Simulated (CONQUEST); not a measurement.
# BiBrO (P4/nmm) in CONQUEST: equation of state, part 2 of 2

CONQUEST 1.3. The steps go on from the part before.

## 4. Equation of state, PBEsol, 20.23 Å³/atom (volume scaled by 0.98)

Conquest_input

```
IO.Title BiBrO
IO.Coordinates coords.dat
IO.FractionalAtomicCoords T
IO.Iprint 2
IO.Iprint_init 1
General.NumberOfSpecies 3
General.PseudopotentialType hamann
AtomMove.TypeOfRun static
AtomMove.FullStress T
Grid.PointsAlongX 48
Grid.PointsAlongY 48
Grid.PointsAlongZ 96
DM.SolutionMethod diagon
Diag.MPMesh T
Diag.GammaCentred T
Diag.MPMeshX 7
Diag.MPMeshY 7
Diag.MPMeshZ 4
Diag.kT 0.00183747
minE.SCTolerance 1e-6
SC.MaxIters 100
IO.AtomChargeOutput T
%block ChemicalSpeciesLabel
1 208.980 Bi
2 79.900 Br
3 16.000 O
%endblock
```

coords.dat

```
    7.3505004538     0.0000000000     0.0000000000
    0.0000000000     7.3505004538     0.0000000000
    0.0000000000     0.0000000000    15.1608764467
6
  0.0000000000   0.5000000000   0.1540000000 1 T T T
  0.5000000000   0.0000000000   0.8460000000 1 T T T
  0.0000000000   0.5000000000   0.6530000000 2 T T T
  0.5000000000   0.0000000000   0.3470000000 2 T T T
  0.5000000000   0.5000000000   0.0000000000 3 T T T
  0.0000000000   0.0000000000   0.0000000000 3 T T T
```

Started as:

```console
> OMP_NUM_THREADS=1 Conquest
```

It converged, with:

```yaml
Free_energy: -6212.2468 eV
Pressure: 4.4 GPa
Largest_force: 0.883 eV/Å
Band_gap_on_the_k_mesh: 2.04 eV, indirect (least direct gap 2.22 eV)
Mulliken_charges: Bi +1.18; Br -0.28; O -0.89 e
```

Caveat: Mulliken charges move with the basis; spin-orbit coupling is left out, which as a rule narrows the gap of such compounds by several tenths of an eV; an odd mesh through Γ misses points on the zone boundary, where band edges often lie; the basis of atomic orbitals isn't converged, which shifts pressures, moduli and gaps.

## 5. Equation of state, PBEsol, 20.64 Å³/atom

Conquest_input is that of step 4.

Changes to coords.dat since step 4:

```diff
@@ -1,4 +1,4 @@
-    7.3505004538     0.0000000000     0.0000000000
-    0.0000000000     7.3505004538     0.0000000000
-    0.0000000000     0.0000000000    15.1608764467
+    7.4001675040     0.0000000000     0.0000000000
+    0.0000000000     7.4001675040     0.0000000000
+    0.0000000000     0.0000000000    15.2633179086
 6
```

Started as:

```console
> OMP_NUM_THREADS=1 Conquest
```

Results (log left out):

```yaml
Free_energy: -6212.2976 eV
Pressure: 2.3 GPa
Largest_force: 0.630 eV/Å
Band_gap_on_the_k_mesh: 2.03 eV, indirect (least direct gap 2.20 eV)
Mulliken_charges: Bi +1.17; Br -0.29; O -0.88 e
```

Caveat: Mulliken charges move with the basis; spin-orbit coupling is left out, which as a rule narrows the gap of such compounds by several tenths of an eV; an odd mesh through Γ misses points on the zone boundary, where band edges often lie; the basis of atomic orbitals isn't converged, which shifts pressures, moduli and gaps.

## 6. Equation of state, PBEsol, 21.06 Å³/atom (volume scaled by 1.02)

Conquest_input is that of step 5.

Changes to coords.dat since step 5:

```diff
@@ -1,4 +1,4 @@
-    7.4001675040     0.0000000000     0.0000000000
-    0.0000000000     7.4001675040     0.0000000000
-    0.0000000000     0.0000000000    15.2633179086
+    7.4491766640     0.0000000000     0.0000000000
+    0.0000000000     7.4491766640     0.0000000000
+    0.0000000000     0.0000000000    15.3644024300
 6
```

Potentials or basis: PseudoDojo NC PBEsol, DZP, grid of 48 × 48 × 96 points.

Started as:

```console
> OMP_NUM_THREADS=1 Conquest
```

Results (log left out):

```
Free energy            : -6212.3188 eV
Pressure               : 0.4 GPa
Largest force          : 0.394 eV/Å
Band gap on the k mesh : 2.02 eV, indirect (least direct gap 2.17 eV)
Mulliken charges       : Bi +1.15; Br -0.29; O -0.86 e
```

Caveat: Mulliken charges move with the basis; spin-orbit coupling is left out, which as a rule narrows the gap of such compounds by several tenths of an eV; an odd mesh through Γ misses points on the zone boundary, where band edges often lie; the basis of atomic orbitals isn't converged, which shifts pressures, moduli and gaps.

## 7. Equation of state, PBEsol, 21.47 Å³/atom (volume scaled by 1.04)

Conquest_input is that of step 6.

Changes to coords.dat since step 6:

```diff
@@ -1,4 +1,4 @@
-    7.4491766640     0.0000000000     0.0000000000
-    0.0000000000     7.4491766640     0.0000000000
-    0.0000000000     0.0000000000    15.3644024300
+    7.4975492966     0.0000000000     0.0000000000
+    0.0000000000     7.4975492966     0.0000000000
+    0.0000000000     0.0000000000    15.4641740727
 6
```

Potentials or basis: PseudoDojo NC PBEsol, DZP, grid of 48 × 48 × 96 points.

Started as:

```console
> OMP_NUM_THREADS=1 Conquest
```

What it wrote:

```text
Simulation cell dimensions:     7.4975 a0 x     7.4975 a0 x    15.4642 a0

      Atomic coordinates (a0)
         Atom         X         Y         Z  Species
            1    0.0000    3.7488    2.3815        1
            2    3.7488    0.0000   13.0827        1
            3    0.0000    3.7488   10.0981        2
            4    3.7488    0.0000    5.3661        2
            5    3.7488    3.7488    0.0000        3
            6    0.0000    0.0000    0.0000        3

         Monkhorst-Pack mesh:   7 x   7 x   4 gamma-centred
        This calculation includes non-local pseudopotentials,
         with a maximum core radius of      7.45031468

    Job title: BiBrO
    Job to be run: static calculation

    Ground state search:
      Support functions represented with PAO basis
      1:1 PAO to SF mapping
      Non-spin-polarised electrons
      Solving for the K matrix using diagonalisation
      Using Fermi-Dirac smearing

    Integration grid size:     48 x   48 x   96

    Integration grid spacing:  0.156 a0 x 0.156 a0 x 0.161 a0

    Number of species:  3
    --------------------------------------------------------
    |   #  mass (au)  Charge (e)  SF Rad (a0)  NSF  Label  |
    --------------------------------------------------------
    |   1    208.980      15.000        7.732   18  Bi     |
[... 54 lines left out ...]
          DFT Total Energy                 :      -228.291429785813023 Ha
          Total number of electrons        :        56.000059003114480
[... 6 lines left out ...]
          Harris-Foulkes Energy            :      -228.298219819736545 Ha
          (TS=0 as O(N) or entropic contribution is negligible)
          DFT Total Energy                 :      -228.298186734005839 Ha
          Total number of electrons        :        56.000056572168248
    PulayMixSC: Pulay iteration     7 residual:              0.29086E-04
          Harris-Foulkes Energy            :      -228.298214185004213 Ha
          (TS=0 as O(N) or entropic contribution is negligible)
          DFT Total Energy                 :      -228.298213907786590 Ha
          Total number of electrons        :        56.000056800878831
    PulayMixSC: Pulay iteration     8 residual:              0.26336E-05
          Harris-Foulkes Energy            :      -228.298214131720414 Ha
          (TS=0 as O(N) or entropic contribution is negligible)
          DFT Total Energy                 :      -228.298214130758396 Ha
          Total number of electrons        :        56.000056821795063
    PulayMixSC: Pulay iteration     9 residual:              0.42084E-06
    PulayMixSC: Reached SCF tolerance of  0.42084E-06 after      9 iterations
      | Number of electrons      =        56.000057
      |* band energy as 2Tr[K.H] =       -36.262582269819134 Ha
      |  screened ion-ion energy =      -172.436973709012307 Ha
      |  Ha correction           =         0.308516149846761 Ha
      |  XC correction           =       -19.907166181960349 Ha
      |* Harris-Foulkes energy   =      -228.298214131720414 Ha
      |* DFT total energy        =      -228.298214130758396 Ha
      |  estimated accuracy      =        -0.000000000962018 Ha

    force: Forces on atoms (Ha/a0)
    force:  Atom   X              Y              Z
    force:     1   0.0000000000  -0.0000000000   0.0028697929
    force:     2  -0.0000000000   0.0000000000  -0.0028697929
    force:     3  -0.0000000000  -0.0000000000   0.0027280960
    force:     4  -0.0000000000  -0.0000000000  -0.0027280960
    force:     5   0.0000000000  -0.0000000000  -0.0000000000
    force:     6   0.0000000000   0.0000000000   0.0000000000

    force: Maximum force :        0.00286979(Ha/a0) on atom         1 in z direction
    force: Force Residual:        0.00228606 Ha/a0
    force: Total stress:          1.68094391     0.00000000     0.00000000 GPa
                             0.00000000     1.68094391     0.00000000
                             0.00000000     0.00000000     1.01674377
    force: Average pressure:     -1.45954387 GPa

    force: Finished force
    get_E_and_F: Change in energy during last step of electronic optimisation:  0.53284E-07

    BIBLIOGRAPHY: Please consider citing the following references in the conquest.bib file

    CONQUEST:         Bowler2002pt, Miyazaki2004, Nakata2020
    Basis:            Bowler2019
    DM:               Bowler:2006xr
    Pseudopotentials: Hamann2013, Bowler2019
    XC references from LibXC:
```

Hardware: 1 thread of Intel Xeon 6975P-C (Granite Rapids), shared host.

Results:

| Quantity | Value |
| --- | --- |
| Free energy | -6212.3109 eV |
| Pressure | -1.5 GPa |
| Largest force | 0.148 eV/Å |
| Band gap on the k mesh | 2.01 eV, indirect (least direct gap 2.14 eV) |
| Mulliken charges | Bi +1.14; Br -0.29; O -0.85 e |

Caveat: Mulliken charges move with the basis; spin-orbit coupling is left out, which as a rule narrows the gap of such compounds by several tenths of an eV; an odd mesh through Γ misses points on the zone boundary, where band edges often lie; the basis of atomic orbitals isn't converged, which shifts pressures, moduli and gaps.

## 8. Equation of state, PBEsol, 21.88 Å³/atom (volume scaled by 1.06)

Conquest_input is that of step 7.

Changes to coords.dat since step 7:

```diff
@@ -1,4 +1,4 @@
-    7.4975492966     0.0000000000     0.0000000000
-    0.0000000000     7.4975492966     0.0000000000
-    0.0000000000     0.0000000000    15.4641740727
+    7.5453056752     0.0000000000     0.0000000000
+    0.0000000000     7.5453056752     0.0000000000
+    0.0000000000     0.0000000000    15.5626746523
 6
```

Started as:

```console
> OMP_NUM_THREADS=1 Conquest
```

It converged, with:

```yaml
Free_energy: -6212.2773 eV
Pressure: -2.9 GPa
Largest_force: 0.200 eV/Å
Band_gap_on_the_k_mesh: 1.99 eV, indirect (least direct gap 2.11 eV)
Mulliken_charges: Bi +1.13; Br -0.29; O -0.84 e
```

Caveat: Mulliken charges move with the basis; spin-orbit coupling is left out, which as a rule narrows the gap of such compounds by several tenths of an eV; an odd mesh through Γ misses points on the zone boundary, where band edges often lie; the basis of atomic orbitals isn't converged, which shifts pressures, moduli and gaps.

## 9. Equation of state, PBEsol

Potentials or basis: PseudoDojo NC PBEsol, DZP, grid of 48 × 48 × 96 points.

No new run: the results of the series are fitted here.

What came out:

- Equilibrium volume: 21.14 Å³/atom
- Bulk modulus at fixed shape and positions: 91 GPa
- Pressure derivative of the bulk modulus: 4.2 (rough: it moves with the points fitted)

Energy against volume, from the lowest point:
```
volume (Å³/atom)  energy (meV/atom)
          19.405              46.87
          19.818              26.09
          20.231              12.00
          20.644               3.54
          21.056               0.00
          21.469               1.33
          21.882               6.93
```

Caveat: the DZP basis gives volumes some 2 % larger than converged bases do, and moduli off by several per cent; the cell was scaled at fixed shape and fractional positions, which overstates the stiffness of a crystal with free parameters, most of all of layers and chains; spin-orbit coupling is left out, which moves the levels of the heavy elements; the basis of atomic orbitals isn't converged, which shifts pressures, moduli and gaps.
